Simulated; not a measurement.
## Calculated with an electronic-structure code: Rb2HfF6, relaxation

The command:

```bash
dft run input.yaml --threads 2 --pin off --max-ram 2560MiB --backend cpu --events-out ev --progress --plain --runs-dir out
```

input.yaml:

```yaml
crystal:
  lattice:
    - [6.106579, 0.0, 0.0]
    - [-3.053289, 5.288452, 0.0]
    - [0.0, 0.0, 4.793475]
  atoms:
    - { symbol: Hf, position: [0.0, 0.0, 0.0] }
    - { symbol: F, position: [0.167, 0.833, 0.206] }
    - { symbol: F, position: [0.167, 0.334, 0.206] }
    - { symbol: F, position: [0.666, 0.833, 0.206] }
    - { symbol: F, position: [0.833, 0.167, 0.794] }
    - { symbol: F, position: [0.334, 0.167, 0.794] }
    - { symbol: F, position: [0.833, 0.666, 0.794] }
    - { symbol: Rb, position: [0.3333, 0.6667, 0.691] }
    - { symbol: Rb, position: [0.6667, 0.3333, 0.309] }
  symmetry: { tolerance: 0.0003 }
kpoints:
  mp_grid: { grid: [6, 6, 4], shift: [0, 0, 0] }
magnetization:
  spin_polarized: false
scf:
  occupations: { method: fermi_dirac, width: 0.0163 }
  lower_state_search: "off"
hamiltonian:
  pseudopotentials: { kind: paw }
  xc: pbe
basis:
  ecutwfc: 420
  fft_grid_basis: typed
relax:
  max_steps: 60
  cell: { p_target: 0.0 }
  f_tol: 0.03
output:
  forces: true
  stress: true
  eigenvalues: true
  bader: true
  populations: true
  elf: true
  write_potential: true
  volumetric_format: npy
  dos:
    e_range: [-12, 8]
    de: 0.05
    projected: { site_lists: { F: [F], Hf: [Hf], Rb: [Rb] } }
checkpoint:
  read: saved_state
```

Origin of the cell: a database entry, scaled a little.

The saved state is a converged single point of the same cell.

Steps («new basis» is an SCF on plane waves selected anew at the same cell):

```tsv
step	ΔF (meV/atom)	max force component (eV/Å)	P (GPa)	volume (Å³)	SCF iterations	step was
1	0.0	0.491	1.78	154.80	6	accepted
2	-28.8	0.227	-0.67	165.27	8	accepted
3	-33.3	0.024	-0.09	164.51	7	accepted
4	-33.6	0.012	0.00	163.89	6	accepted
5	-33.6	0.002	0.00	164.02	7	accepted
6	-37.8	0.002	0.45	164.02	7	new basis
7	-37.5	0.003	0.08	166.52	6	accepted
8	-37.3	0.001	0.01	167.09	7	accepted
9	-38.3	0.002	0.05	167.09	6	new basis
10	-38.2	0.001	0.00	167.47	6	accepted
11	-38.4	0.001	0.00	167.47	6	new basis
```

The starting structure.

Space group P-3m1 (No. 164); the run's cell has a = 6.107 Å, b = 6.107 Å, c = 4.793 Å, α = 90.00°, β = 90.00°, γ = 120.00°. Shortest distances: F–Hf 2.02 Å, F–F 2.65 Å, F–Rb 2.92 Å.

After:

Space group P-3m1 (No. 164); the run's cell has a = 6.247 Å, b = 6.247 Å, c = 4.956 Å, α = 90.00°, β = 90.00°, γ = 120.00°. Shortest distances: F–Hf 2.02 Å, F–F 2.80 Å, F–Rb 2.98 Å.

```yaml
crystal:
  lattice:
    - [6.24680, 0.00000, 0.00000]
    - [-3.12340, 5.40989, 0.00000]
    - [0.00000, 0.00000, 4.95552]
  atoms:
    - { symbol: Hf, position: [0.00000, 0.00000, 0.00000] }
    - { symbol: F, position: [0.15579, 0.84421, 0.22520] }
    - { symbol: F, position: [0.15579, 0.31159, 0.22520] }
    - { symbol: F, position: [0.68841, 0.84421, 0.22520] }
    - { symbol: F, position: [0.84421, 0.15579, 0.77480] }
    - { symbol: F, position: [0.31159, 0.15579, 0.77480] }
    - { symbol: F, position: [0.84421, 0.68841, 0.77480] }
    - { symbol: Rb, position: [0.33333, 0.66667, 0.68567] }
    - { symbol: Rb, position: [0.66667, 0.33333, 0.31433] }
```

```yaml
Free_energy_lowered_by: 38.4 meV/atom
Volume_change: 8.18 %
Final_pressure: 0.00 GPa
Relaxation_steps_listed: 11
Formation_energy_elements_under_the_same_functional_gases_as_molecules_uncorrected: -3.422 eV/atom
```

Caveats: no spin-orbit coupling, though heavy elements are present; the relaxation held the start's symmetry, so the end may be a saddle point.

The run took 3.2 min on 2 threads of Arm Neoverse N1, with other jobs on the host, peak memory 0.55 GiB, from a saved density.
